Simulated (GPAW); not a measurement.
# GaN (P6_3mc) in GPAW: a series of runs

Aim: see how the results for GaN move with the level of theory and the settings. Levels: r4SCAN, PBEint. Tasks: relaxation of cell and atoms.

Everything below comes from runs of GPAW 26.7.0. Logs are shortened: lines on timing, memory, paths and dates and some standing lists are left out, and cuts for length are marked. The log counts tension as positive stress, the text compression.

## Step 1: The crystal as given

Symmetry: P6_3mc, No. 186, hexagonal system. Conventional cell: a = 3.180 Å, b = 3.180 Å, c = 5.166 Å, α = 90.00°, β = 90.00°, γ = 120.00°. Ga (site symmetry 3m) has 4 N at 1.94 to 1.95 Å as nearest neighbours. Around N (site symmetry 3m) lie 4 Ga at 1.94 to 1.95 Å.

## Step 2: Relaxation of cell and atoms, r4SCAN

The input, run.py:

```python
from ase.filters import FrechetCellFilter
from ase.io import read, write
from ase.optimize import LBFGS
from gpaw import GPAW, PW

atoms = read('GaN.cif')

calc = GPAW(mode=PW(800),
            xc='MGGA_X_R4SCAN+MGGA_C_R2SCAN',
            kpts={'size': (7, 7, 4), 'gamma': True},
            occupations={'name': 'fermi-dirac', 'width': 0.05},
            nbands=18,
            convergence={'density': 1e-06, 'energy': 1e-06, 'eigenstates': 1e-10},
            maxiter=150,
            txt='gpaw.txt')
atoms.calc = calc
opt = LBFGS(FrechetCellFilter(atoms), trajectory='relax.traj', logfile='-')
done = opt.run(fmax=0.01, steps=60)
calc.write('gs.gpw')
write('result.traj', atoms)
print('Converged:', done)
print('Cell:', atoms.cell.cellpar().round(4))
print('Volume:', round(atoms.get_volume(), 4))
print(atoms.get_scaled_positions().round(5))
```

The input, GaN.cif:

```cif
data_GaN
_cell_length_a 3.18000000
_cell_length_b 3.18000000
_cell_length_c 5.16600000
_cell_angle_alpha 90.00000000
_cell_angle_beta 90.00000000
_cell_angle_gamma 120.00000000
_space_group_name_H-M_alt 'P6_3mc'
_space_group_name_Hall 'P 6c -2c'
_space_group_IT_number 186
loop_
_space_group_symop_operation_xyz
'x,y,z'
'x-y,x,z+1/2'
'-y,x-y,z'
'-x,-y,z+1/2'
'-x+y,-x,z'
'y,-x+y,z+1/2'
'y,x,z+1/2'
'x,x-y,z'
'x-y,-y,z+1/2'
'-y,-x,z'
'-x,-x+y,z+1/2'
'-x+y,y,z'
loop_
_atom_site_label
_atom_site_type_symbol
_atom_site_symmetry_multiplicity
_atom_site_Wyckoff_symbol
_atom_site_fract_x
_atom_site_fract_y
_atom_site_fract_z
_atom_site_occupancy
Ga1 Ga 2 b 0.6666666667 0.3333333333 0.5000000000 1
N1 N 2 b 0.6666666667 0.3333333333 0.8750000000 1
```

Potentials or basis: GPAW PAW data sets (gpaw-data 1.2.1), pw.

Launch:

```sh
$ OMP_NUM_THREADS=1 python run.py
```

gpaw.txt:

```text
__  _  _
 | _ |_)|_||  |
 |__||  | ||/\| - 26.7.0

Input parameters:
  mode=PW(ecut=800.0),
  convergence={'density': 1e-06, 'energy': 1e-06, 'eigenstates': 1e-10},
  kpts=MonkhorstPack(size=(7, 7, 4), gamma=True),
  maxiter=150,
  nbands=18,
  occupations=Occupations(name='fermi-dirac', width=0.05),
  xc=XC(name='MGGA_X_R4SCAN+MGGA_C_R2SCAN')

Diagonalizing LCAO Hamiltonian
Converting LCAO to pw mode

           N

           Ga
        N

        Ga

Atoms  # Å, Bohr magnetons
|   | symbol |        x |        y |        z |    initial magnetic moments |
|---|--------|----------|----------|----------|-----------------------------|
| 0 |     Ga | 1.590000 | 0.917987 | 2.583000 | ( 0.0000,  0.0000,  0.0000) |
| 1 |     Ga | 0.000000 | 1.835974 | 0.000000 | ( 0.0000,  0.0000,  0.0000) |
| 2 |      N | 1.590000 | 0.917987 | 4.520250 | ( 0.0000,  0.0000,  0.0000) |
| 3 |      N | 0.000000 | 1.835974 | 1.937250 | ( 0.0000,  0.0000,  0.0000) |

Unit cell  # Å
| periodic |         x |        y |        z |  lengths |     angles |
|----------|-----------|----------|----------|----------|------------|
|      yes |  3.180000 | 0.000000 | 0.000000 | 3.180000 |  90.000000 |
|      yes | -1.590000 | 2.753961 | 0.000000 | 3.180000 |  90.000000 |
|      yes |  0.000000 | 0.000000 | 5.166000 | 5.166000 | 120.000000 |

Number of symmetries: 6
Symmetry operations  # r_c * U_cc + t_c -> r_c
|   | kind |            matrix            |
|---|------|------------------------------|
| 0 |  σ   |  1, 1, 0,  0,-1, 0,  0, 0, 1 |
| 1 |  E   |  1, 0, 0,  0, 1, 0,  0, 0, 1 |
| 2 |  C3  |  0, 1, 0, -1,-1, 0,  0, 0, 1 |
| 3 |  σ   |  0,-1, 0, -1, 0, 0,  0, 0, 1 |
| 4 |  σ   | -1, 0, 0,  1, 1, 0,  0, 0, 1 |
| 5 |  C3  | -1,-1, 0,  1, 0, 0,  0, 0, 1 |

BZ-sampling:
  Number of BZ points: 196
  Number of IBZ points: 28

  Monkhorst-Pack size: [7, 7, 4]
  Monkhorst-Pack shift: [0.0, 0.0, 0.125]

K-points  # in reciprocal-cell coordinates
|     |                                coordinates |     weight |
|-----|--------------------------------------------|------------|
|   0 | (  0.00000000,   0.00000000,   0.00000000) | 0.00510204 |
|   1 | (  0.00000000,   0.00000000,   0.25000000) | 0.01020408 |
|   2 | (  0.00000000,   0.00000000,   0.50000000) | 0.00510204 |
|   3 | (  0.14285714,   0.00000000,  -0.25000000) | 0.03061224 |
|   4 | (  0.14285714,   0.00000000,   0.00000000) | 0.03061224 |
|   5 | (  0.14285714,   0.00000000,   0.25000000) | 0.03061224 |
|   6 | (  0.14285714,   0.00000000,   0.50000000) | 0.03061224 |
|   7 | (  0.28571429,  -0.14285714,   0.00000000) | 0.03061224 |
|   8 | (  0.28571429,  -0.14285714,   0.25000000) | 0.06122449 |
|   9 | (  0.28571429,  -0.14285714,   0.50000000) | 0.03061224 |
| ... |                                            |            |
|  27 | (  0.42857143,   0.42857143,   0.50000000) | 0.03061224 |
[... 1126 lines left out ...]
Fermi level: 6.880
Eigenvalues  # (at kpt = [0.000, 0.000, 0.000])
| band index |      eig [eV] | occ [0-2] |
|------------|---------------|-----------|
|          0 |       -10.653 |     2.000 |
|          1 |        -8.417 |     2.000 |
|          2 |        -1.131 |     2.000 |
|          3 |         4.831 |     2.000 |
|          4 |         4.834 |     2.000 |
|          5 |         5.849 |     2.000 |
[... 8 lines left out ...]
|         14 |        18.179 |     0.000 |
|         15 |        18.182 |     0.000 |
|        ... |               |           |
|         17 |        21.552 |     0.000 |

Gap: 2.276 eV
Transition (v -> c):
  (s=0, k=0, n=7, [0.00, 0.00, 0.00]) -> (s=0, k=0, n=8, [0.00, 0.00, 0.00])
No difference between direct/indirect transitions

Stress tensor  # eV/Ang^3
|        x |        y |         z |
|----------|----------|-----------|
| 0.000863 | 0.000000 |  0.000000 |
| 0.000000 | 0.000863 | -0.000000 |
| 0.000000 | 0.000000 |  0.000053 |

Forces  # eV/Ang
|       x |       y |        z |
|---------|---------|----------|
| 0.00000 | 0.00000 |  0.00104 |  # Ga   0
| 0.00000 | 0.00000 |  0.00114 |  # Ga   1
| 0.00000 | 0.00000 | -0.03281 |  # N    2
| 0.00000 | 0.00000 | -0.02161 |  # N    3

Interpolating wave functions to new cell

           N

        N  Ga

        Ga

Atoms  # Å, Bohr magnetons
|   | symbol |        x |        y |         z |    initial magnetic moments |
|---|--------|----------|----------|-----------|-----------------------------|
| 0 |     Ga | 1.604150 | 0.926156 |  2.607525 | ( 0.0000,  0.0000,  0.0000) |
| 1 |     Ga | 0.000000 | 1.852312 | -0.004105 | ( 0.0000,  0.0000,  0.0000) |
| 2 |      N | 1.604150 | 0.926156 |  4.570875 | ( 0.0000,  0.0000,  0.0000) |
| 3 |      N | 0.000000 | 1.852312 |  1.956885 | ( 0.0000,  0.0000,  0.0000) |

Unit cell  # Å
| periodic |         x |         y |         z |  lengths |     angles |
|----------|-----------|-----------|-----------|----------|------------|
|      yes |  3.208299 |  0.000000 | -0.000000 | 3.208299 |  90.000000 |
|      yes | -1.604150 |  2.778469 | -0.000000 | 3.208299 |  90.000000 |
|      yes |  0.000000 | -0.000000 |  5.222948 | 5.222948 | 120.000000 |

Number of symmetries: 6
Symmetry operations  # r_c * U_cc + t_c -> r_c
|   | kind |            matrix            |
|---|------|------------------------------|
| 0 |  σ   |  1, 1, 0,  0,-1, 0,  0, 0, 1 |
| 1 |  E   |  1, 0, 0,  0, 1, 0,  0, 0, 1 |
| 2 |  C3  |  0, 1, 0, -1,-1, 0,  0, 0, 1 |
| 3 |  σ   |  0,-1, 0, -1, 0, 0,  0, 0, 1 |
| 4 |  σ   | -1, 0, 0,  1, 1, 0,  0, 0, 1 |
| 5 |  C3  | -1,-1, 0,  1, 0, 0,  0, 0, 1 |

BZ-sampling:
  Number of BZ points: 196
  Number of IBZ points: 28

  Monkhorst-Pack size: [7, 7, 4]
  Monkhorst-Pack shift: [0.0, 0.0, 0.125]
[... 163 lines left out ...]
Fermi level: 6.837
Eigenvalues  # (at kpt = [0.000, 0.000, 0.000])
| band index |      eig [eV] | occ [0-2] |
|------------|---------------|-----------|
|          0 |       -10.653 |     2.000 |
|          1 |        -8.415 |     2.000 |
|          2 |        -1.134 |     2.000 |
|          3 |         4.832 |     2.000 |
|          4 |         4.835 |     2.000 |
|          5 |         5.848 |     2.000 |
[... 8 lines left out ...]
|         14 |        18.183 |     0.000 |
|         15 |        18.185 |     0.000 |
|        ... |               |           |
|         17 |        21.552 |     0.000 |

Gap: 2.276 eV
Transition (v -> c):
  (s=0, k=0, n=7, [0.00, 0.00, 0.00]) -> (s=0, k=0, n=8, [0.00, 0.00, 0.00])
No difference between direct/indirect transitions

Stress tensor  # eV/Ang^3
|        x |         y |         z |
|----------|-----------|-----------|
| 0.001035 | -0.000000 |  0.000000 |
| 0.000000 |  0.001035 |  0.000000 |
| 0.000000 |  0.000000 | -0.000698 |

Forces  # eV/Ang
|        x |       y |        z |
|----------|---------|----------|
|  0.00000 | 0.00000 | -0.01668 |  # Ga   0
| -0.00000 | 0.00000 | -0.01490 |  # Ga   1
|  0.00000 | 0.00000 | -0.02136 |  # N    2
| -0.00000 | 0.00000 | -0.01317 |  # N    3

Interpolating wave functions to new cell

           N

        N  Ga

        Ga

Atoms  # Å, Bohr magnetons
|   | symbol |        x |        y |         z |    initial magnetic moments |
|---|--------|----------|----------|-----------|-----------------------------|
| 0 |     Ga | 1.603944 | 0.926038 |  2.607431 | ( 0.0000,  0.0000,  0.0000) |
| 1 |     Ga | 0.000000 | 1.852075 | -0.004132 | ( 0.0000,  0.0000,  0.0000) |
| 2 |      N | 1.603944 | 0.926038 |  4.569301 | ( 0.0000,  0.0000,  0.0000) |
| 3 |      N | 0.000000 | 1.852075 |  1.955829 | ( 0.0000,  0.0000,  0.0000) |

Unit cell  # Å
| periodic |         x |        y |         z |  lengths |     angles |
|----------|-----------|----------|-----------|----------|------------|
|      yes |  3.207888 | 0.000000 | -0.000000 | 3.207888 |  90.000000 |
|      yes | -1.603944 | 2.778113 |  0.000000 | 3.207888 |  90.000000 |
|      yes |  0.000000 | 0.000000 |  5.222844 | 5.222844 | 120.000000 |

Number of symmetries: 6
Symmetry operations  # r_c * U_cc + t_c -> r_c
|   | kind |            matrix            |
|---|------|------------------------------|
| 0 |  σ   |  1, 1, 0,  0,-1, 0,  0, 0, 1 |
| 1 |  E   |  1, 0, 0,  0, 1, 0,  0, 0, 1 |
| 2 |  C3  |  0, 1, 0, -1,-1, 0,  0, 0, 1 |
| 3 |  σ   |  0,-1, 0, -1, 0, 0,  0, 0, 1 |
| 4 |  σ   | -1, 0, 0,  1, 1, 0,  0, 0, 1 |
| 5 |  C3  | -1,-1, 0,  1, 0, 0,  0, 0, 1 |

BZ-sampling:
  Number of BZ points: 196
  Number of IBZ points: 28

  Monkhorst-Pack size: [7, 7, 4]
  Monkhorst-Pack shift: [0.0, 0.0, 0.125]
[... 163 lines left out ...]
Fermi level: 6.842
Eigenvalues  # (at kpt = [0.000, 0.000, 0.000])
| band index |      eig [eV] | occ [0-2] |
|------------|---------------|-----------|
|          0 |       -10.651 |     2.000 |
|          1 |        -8.413 |     2.000 |
|          2 |        -1.137 |     2.000 |
|          3 |         4.836 |     2.000 |
|          4 |         4.838 |     2.000 |
|          5 |         5.849 |     2.000 |
[... 8 lines left out ...]
|         14 |        18.190 |     0.000 |
|         15 |        18.193 |     0.000 |
|        ... |               |           |
|         17 |        21.555 |     0.000 |

Gap: 2.277 eV
Transition (v -> c):
  (s=0, k=0, n=7, [0.00, 0.00, 0.00]) -> (s=0, k=0, n=8, [0.00, 0.00, 0.00])
No difference between direct/indirect transitions

Stress tensor  # eV/Ang^3
|         x |        y |         z |
|-----------|----------|-----------|
|  0.000940 | 0.000000 | -0.000000 |
|  0.000000 | 0.000940 |  0.000000 |
| -0.000000 | 0.000000 | -0.001508 |

Forces  # eV/Ang
|        x |       y |        z |
|----------|---------|----------|
|  0.00000 | 0.00000 | -0.03518 |  # Ga   0
| -0.00000 | 0.00000 | -0.03184 |  # Ga   1
|  0.00000 | 0.00000 | -0.01067 |  # N    2
| -0.00000 | 0.00000 | -0.00842 |  # N    3

Interpolating wave functions to new cell

           N

        N  Ga

        Ga

Atoms  # Å, Bohr magnetons
|   | symbol |        x |        y |         z |    initial magnetic moments |
|---|--------|----------|----------|-----------|-----------------------------|
| 0 |     Ga | 1.603266 | 0.925646 |  2.606668 | ( 0.0000,  0.0000,  0.0000) |
| 1 |     Ga | 0.000000 | 1.851292 | -0.005061 | ( 0.0000,  0.0000,  0.0000) |
| 2 |      N | 1.603266 | 0.925646 |  4.564659 | ( 0.0000,  0.0000,  0.0000) |
| 3 |      N | 0.000000 | 1.851292 |  1.952428 | ( 0.0000,  0.0000,  0.0000) |

Unit cell  # Å
| periodic |         x |         y |        z |  lengths |     angles |
|----------|-----------|-----------|----------|----------|------------|
|      yes |  3.206532 | -0.000000 | 0.000000 | 3.206532 |  90.000000 |
|      yes | -1.603266 |  2.776938 | 0.000000 | 3.206532 |  90.000000 |
|      yes |  0.000000 |  0.000000 | 5.223435 | 5.223435 | 120.000000 |

Number of symmetries: 6
Symmetry operations  # r_c * U_cc + t_c -> r_c
|   | kind |            matrix            |
|---|------|------------------------------|
| 0 |  σ   |  1, 1, 0,  0,-1, 0,  0, 0, 1 |
| 1 |  E   |  1, 0, 0,  0, 1, 0,  0, 0, 1 |
| 2 |  C3  |  0, 1, 0, -1,-1, 0,  0, 0, 1 |
| 3 |  σ   |  0,-1, 0, -1, 0, 0,  0, 0, 1 |
| 4 |  σ   | -1, 0, 0,  1, 1, 0,  0, 0, 1 |
| 5 |  C3  | -1,-1, 0,  1, 0, 0,  0, 0, 1 |

BZ-sampling:
  Number of BZ points: 196
  Number of IBZ points: 28

  Monkhorst-Pack size: [7, 7, 4]
  Monkhorst-Pack shift: [0.0, 0.0, 0.125]
[... 2616 lines left out ...]
Eigenvalues  # (at kpt = [0.000, 0.000, 0.000])
| band index |      eig [eV] | occ [0-2] |
|------------|---------------|-----------|
|          0 |       -10.662 |     2.000 |
|          1 |        -8.404 |     2.000 |
|          2 |        -1.114 |     2.000 |
|          3 |         4.812 |     2.000 |
|          4 |         4.815 |     2.000 |
|          5 |         5.853 |     2.000 |
[... 8 lines left out ...]
|         14 |        18.158 |     0.000 |
|         15 |        18.160 |     0.000 |
|        ... |               |           |
|         17 |        21.576 |     0.000 |

Gap: 2.309 eV
Transition (v -> c):
  (s=0, k=0, n=7, [0.00, 0.00, 0.00]) -> (s=0, k=0, n=8, [0.00, 0.00, 0.00])
No difference between direct/indirect transitions

Stress tensor  # eV/Ang^3
|         x |         y |         z |
|-----------|-----------|-----------|
| -0.000234 | -0.000000 |  0.000000 |
|  0.000000 | -0.000234 |  0.000000 |
|  0.000000 |  0.000000 | -0.000280 |

Forces  # eV/Ang
|        x |        y |        z |
|----------|----------|----------|
|  0.00000 | -0.00000 | -0.00668 |  # Ga   0
| -0.00000 |  0.00000 |  0.00764 |  # Ga   1
|  0.00000 | -0.00000 |  0.00004 |  # N    2
| -0.00000 |  0.00000 |  0.00449 |  # N    3

# Writing to gs.gpw (mode='')
```

It took 39 min on 1 thread of Arm Neoverse V1, shared host; peak memory 0.89 GiB.

Results:

| Item | Value |
| --- | --- |
| Free energy | -46.0039 eV |
| Relaxed volume | 11.64 Å³/atom |
| Relaxed cell | a = 3.212 Å, b = 3.212 Å, c = 5.211 Å, α = 90.00°, β = 90.00°, γ = 120.00° |
| Space group after relaxing (to 0.05 Å) | P6_3mc (No. 186) |
| Energy gained by relaxing | 9.8 meV/atom |
| Ionic steps | 18 |
| Pressure after relaxing | 0.0 GPa |
| Largest force after relaxing | 0.008 eV/Å |
| Band gap on the k mesh | 2.31 eV, direct |

Forces on the atoms (eV/Å):
```
Ga   0.000  0.000 -0.007
Ga   0.000  0.000  0.008
N    0.000  0.000  0.000
N    0.000  0.000  0.004
```

Step by step:
```
step  energy change (eV)  largest force (eV/Å)  pressure (GPa)  volume (Å³)
   1              0.0000                0.1097            6.49        45.24
   2             -0.0096                0.0571            5.30        45.46
   3             -0.0304                0.0712            0.53        46.43
   4             -0.0311                0.0580            0.11        46.52
   5             -0.0314                0.0328           -0.10        46.56
   6             -0.0314                0.0214           -0.07        46.56
   7             -0.0315                0.0352           -0.02        46.55
   8             -0.0315                0.0907            0.13        46.51
   9             -0.0315                0.1297            0.25        46.49
  10             -0.0316                0.2672            0.73        46.40
  11             -0.0331                0.1697            0.65        46.41
  12             -0.0356                0.0649            0.51        46.45
  13             -0.0367                0.0544           -0.05        46.57
  14             -0.0376                0.0663           -0.33        46.63
  15             -0.0390                0.0603           -0.51        46.67
  16             -0.0393                0.0549           -0.25        46.61
  17             -0.0392                0.0288            0.01        46.55
  18             -0.0392                0.0076            0.04        46.55
```

Final structure:
```
Ga N
1.0
     3.21174    0.00000    0.00000
    -1.60587    2.78145    0.00000
     0.00000    0.00000    5.21054
Ga N
2 2
Direct
  0.66667 0.33333 0.49108
  0.33333 0.66667 0.99090
  0.66667 0.33333 0.86923
  0.33333 0.66667 0.36916
```

Caveat: the data sets keep Ga 3d, Li 1s and Be 1s frozen, and some such compounds lay over 1.5 % in volume off other programs; the real-space grid changes only in steps as the cell moves; the PAW data sets were made with another functional, which shifts forces and pressure a little. Zero-point motion and thermal expansion aren't in these numbers.

## Step 3: Relaxation of cell and atoms, PBEint

The input, run.py:

```python
from ase import Atoms
from ase.filters import FrechetCellFilter
from ase.io import write
from ase.optimize import BFGS
from gpaw import GPAW, PW, setup_paths

setup_paths.insert(0, '.')

atoms = Atoms(['Ga', 'Ga', 'N', 'N'],
              cell=[[3.18, 0.0, 0.0],
                    [-1.59, 2.753960784, 0.0],
                    [0.0, 0.0, 5.166]],
              scaled_positions=[[0.6666666667, 0.3333333333, 0.5],
                                [0.3333333333, 0.6666666667, 0.0],
                                [0.6666666667, 0.3333333333, 0.875],
                                [0.3333333333, 0.6666666667, 0.375]],
              pbc=True)

calc = GPAW(mode=PW(800),
            xc='GGA_X_PBEINT+GGA_C_PBEINT',
            kpts={'size': (7, 7, 4), 'gamma': True},
            occupations={'name': 'fermi-dirac', 'width': 0.05},
            nbands=18,
            convergence={'density': 1e-06, 'energy': 1e-06, 'eigenstates': 1e-10},
            maxiter=150,
            txt='gpaw.txt')
atoms.calc = calc
opt = BFGS(FrechetCellFilter(atoms), trajectory='relax.traj', logfile='-')
done = opt.run(fmax=0.02, steps=100)
calc.write('gs.gpw')
write('result.traj', atoms)
print('Converged:', done)
print('Cell:', atoms.cell.cellpar().round(4))
print('Volume:', round(atoms.get_volume(), 4))
print(atoms.get_scaled_positions().round(5))
```

Potentials or basis: PAW data sets generated in the run's folder for this functional, pw.

Launch:

```sh
$ gpaw-setup -f GGA_X_PBEINT+GGA_C_PBEINT Ga N
$ OMP_NUM_THREADS=1 python run.py
```

It took 2.6 min on 1 thread of Arm Neoverse V1, shared host; peak memory 0.25 GiB.

It converged, with:

```
Free energy                            : -25.2650 eV
Relaxed volume                         : 11.93 Å³/atom
Relaxed cell                           : a = 3.236 Å, b = 3.236 Å, c = 5.261 Å, α = 90.00°, β = 90.00°, γ = 120.00°
Space group after relaxing (to 0.05 Å) : P6_3mc (No. 186)
Energy gained by relaxing              : 23.9 meV/atom
Ionic steps                            : 6
Pressure after relaxing                : -0.1 GPa
Largest force after relaxing           : 0.003 eV/Å
Band gap on the k mesh                 : 1.68 eV, direct
```

Forces in eV/Å, atoms in the order of the input:
```
Ga   0.000  0.000  0.003
Ga   0.000  0.000  0.003
N    0.000  0.000 -0.003
N    0.000  0.000 -0.003
```

Stress tensor (GPa, compression positive):
```
-0.03  0.00  0.00
 0.00 -0.03  0.00
 0.00  0.00 -0.12
```

Step by step:
| step | energy change (eV) | largest force (eV/Å) | pressure (GPa) | volume (Å³) |
| --- | --- | --- | --- | --- |
| 1 | 0.0000 | 0.1813 | 11.62 | 45.24 |
| 2 | -0.0296 | 0.0852 | 9.48 | 45.64 |
| 3 | -0.0921 | 0.1163 | 1.23 | 47.40 |
| 4 | -0.0945 | 0.0815 | 0.26 | 47.62 |
| 5 | -0.0954 | 0.0282 | -0.10 | 47.71 |
| 6 | -0.0955 | 0.0030 | -0.06 | 47.70 |

Final structure:
```
Ga N
1.0
     3.23566    0.00000    0.00000
    -1.61783    2.80217    0.00000
     0.00000    0.00000    5.26092
Ga N
2 2
Cartesian
  1.6178 0.9341 2.6249
  0.0000 1.8681 -0.0055
  1.6178 0.9341 4.6088
  0.0000 1.8681 1.9783
```

Levels at points of the mesh, in eV from the valence-band top:
| k point | band 4 | band 5 | band 6 | band 7 | band 8 | band 9 | band 10 | band 11 | band 12 | band 13 |
| --- | --- | --- | --- | --- | --- | --- | --- | --- | --- | --- |
| (0.00, 0.00, 0.00) | -0.99 | -0.99 | -0.02 | 0.00 | 0.00 | 1.68 | 4.00 | 8.98 | 9.64 | 9.64 |
| (0.00, 0.00, 0.50) | -3.85 | -0.51 | -0.51 | -0.51 | -0.51 | 4.03 | 4.03 | 8.27 | 8.27 | 10.15 |

Caveat: the data sets keep Ga 3d, Li 1s and Be 1s frozen, and some such compounds lay over 1.5 % in volume off other programs; the real-space grid changes only in steps as the cell moves.
